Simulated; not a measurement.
A run of the program:

File input.yaml:

```yaml
crystal:
  lattice:
    - [-2.1, 2.1, 4.0]
    - [2.1, -2.1, 4.0]
    - [2.1, 2.1, -4.0]
  atoms:
    - { symbol: Mo, position: [0.742, 0.742, 0.0] }
    - { symbol: Mo, position: [0.492, 0.992, 0.5] }
    - { symbol: Mo, position: [0.008, 0.508, 0.5] }
    - { symbol: Mo, position: [0.258, 0.258, 0.0] }
    - { symbol: "N", position: [0.75, 0.25, 0.5] }
    - { symbol: "N", position: [0.0, 0.0, 0.0] }
hamiltonian:
  xc: r2scan
  pseudopotentials: { kind: paw }
  hubbard: { sites: [{ species: Mo, l: d, u_eff: 2.0 }] }
kpoints:
  mp_grid: { grid: [9, 9, 9] }
scf:
  occupations: { method: fermi_dirac, width: 0.05 }
  n_extra_bands: 15
output:
  forces: true
  stress: true
  eigenvalues: true
  dos: { projected: true, de: 0.05, nscf_kmesh: { grid: [14, 14, 14] } }
```

Potentials or basis: built-in PAW.

Launch:

```bash
$ dft run input.yaml --threads 2 --pin off --max-ram 5632MiB --backend cpu --events-out ev --progress --plain --runs-dir out
```

Hardware: 2 threads of Arm Neoverse V1, with other jobs on the host.

Task: Estimate the wall time of this run.

Result: Wall time 57 s on 2 threads of Arm Neoverse V1 (shared host), peak memory 1.3 GiB. Counts: scf iterations 8, plane waves 1783, k points 75, bands 48.
